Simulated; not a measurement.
The system is WN2.

```xyz
3
Lattice="1.4450 0.8343 5.4667 -1.4450 0.8343 5.4667 0.0000 -1.6685 5.4667" Properties=species:S:1:pos:R:3 pbc="T T T"
W     0.0000    0.0000    0.0000
N     0.0000    0.0000   13.4972
N     0.0000    0.0000    2.9028
```

Program: an electronic-structure code. Alike in all runs: task single point; potentials or basis built-in PAW; no spin polarisation; cell as given; k mesh 6 × 6 × 6; smearing fermi-dirac 0.05 eV; the mesh is coarse, so values aren't converged.

Order these runs on this cell by their pressure, lowest first.
A. level r2SCAN0; cutoff (eV) 500
B. level r2SCANh; cutoff (eV) 500
C. level PBEsol0; cutoff (eV) 420
D. level B3LYP; cutoff (eV) 420
E. level r2SCAN50; cutoff (eV) 500

E (-32.9 GPa), C (-29.6 GPa), A (-27.5 GPa), B (-24.3 GPa), D (-18.3 GPa).

Caveats: all runs use coarse meshes; the PAW data sets come from PBE, with cores solved anew for the run's functional, which leaves a small shift of forces and pressure; the thresholds are loose for stress; so large a pressure means that the cell lies far from this level's equilibrium, or that cutoff or potentials fall short (some runs); the pressure on the cell as given is tens of GPa (some runs).

Run times: 5 timed runs behind this (inputs of 3 atoms) took 26 to 54 s of wall time each (median 38 s), on 2 threads of AMD EPYC 7R13 (Zen 3) or Intel Xeon at 2.7 GHz, plus one NVIDIA H100 GPU for 4 of the runs. The hosts were shared, and the program was a development build.
